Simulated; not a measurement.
# Two structures of ScBi under several functionals

Plane-wave DFT with scalar-relativistic PAW potentials (420 eV, r2SCAN 500 eV). Each structure was relaxed within its symmetry at each level.
A. Pm-3m, 2 atoms in the computed cell, a = 3.726 Å; sites (symmetry × multiplicity) Sc m-3m × 1, Bi m-3m × 1
B. Fm-3m, 2 atoms in the computed cell, a = 6.032 Å; sites (symmetry × multiplicity) Sc m-3m × 4, Bi m-3m × 4
(cells at PBE)

Q: Does the choice of functional change which is lower?

A:
| level | E(B) − E(A) (meV/atom) | V(A) (Å³/atom) | V(B) (Å³/atom) |
| --- | --- | --- | --- |
| PBE | -258 | 25.86 | 27.43 |
| PBEsol | -246 | 24.68 | 26.20 |

No: at every level B is lower; the difference varies by 12 meV/atom between levels. Functionals that bind more strongly (LDA, PBEsol, a dispersion term) tend to favour the denser structure.

Spin–orbit coupling is left out, which can shift energies with elements as heavy as these. For Tl, Pb and Bi spin-orbit coupling shifts energies too.

Timing: 4 timed runs behind this (inputs of 2 atoms) needed 6 to 24 s of wall time each, on one thread of Arm Neoverse N1 or Intel Xeon Platinum 8259CL (Skylake/Cascade Lake), where recorded. Some hosts were shared, and the program was a development build.
